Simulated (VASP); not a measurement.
A run of VASP 6.6.1 is set up as follows.

Contents of run.py:

```python
from ase.calculators.vasp import Vasp
from ase.dft.bandgap import bandgap
from ase.io import read

atoms = read('TiPt.cif')
calc = Vasp(
    directory='calc',
    xc='pbe',
    pp='PBE',
    setups='materialsproject',
    prec='Accurate',
    encut=520,
    ediff=1e-06,
    ismear=0,
    sigma=0.05,
    lreal=False,
    lasph=True,
    nelm=60,
    algo='Normal',
    isif=2,
    lwave=False,
    lcharg=False,
    kpts=[8, 8, 8],
    gamma=True,
)
atoms.calc = calc

print('energy (eV):', atoms.get_potential_energy())
print('free energy (eV):', atoms.get_potential_energy(force_consistent=True))
print('forces (eV/A):')
print(atoms.get_forces())
print('stress (eV/A^3, Voigt):', atoms.get_stress())
print('Fermi level (eV):', calc.get_fermi_level())
gap, top, bottom = bandgap(calc)
print('band gap (eV):', gap, 'from (spin, k, band)', top, 'to', bottom)
```

TiPt.cif

```cif
data_TiPt
_cell_length_a 3.19200000
_cell_length_b 3.19200000
_cell_length_c 3.19200000
_cell_angle_alpha 90.00000000
_cell_angle_beta 90.00000000
_cell_angle_gamma 90.00000000
_space_group_name_H-M_alt 'P1'
_space_group_name_Hall 'P 1'
_space_group_IT_number 1
loop_
_space_group_symop_operation_xyz
'x,y,z'
loop_
_atom_site_label
_atom_site_type_symbol
_atom_site_symmetry_multiplicity
_atom_site_Wyckoff_symbol
_atom_site_fract_x
_atom_site_fract_y
_atom_site_fract_z
_atom_site_occupancy
Pt1 Pt 1 a 0.0000000000 0.0000000000 0.0000000000 1
Ti1 Ti 1 a 0.5000000000 0.5000000000 0.5000000000 1
```

Potentials or basis: VASP PAW PBE potentials, release 64 (Pt, Ti_pv).

The run is started by

```console
$ python run.py
```

Problem. Estimate the pressure.

Solution. -2.2 GPa.

Problem. Predict the band gap on the k mesh.

Solution. None (metal or under the smearing width).

The run has no spin-orbit coupling, so splittings on Pt are missing.

Run time: the PBE single point behind this (2 atoms in its input) took 15 s of wall time on one MPI rank of Intel Xeon Platinum 8488C (Sapphire Rapids). The host was shared with other jobs.
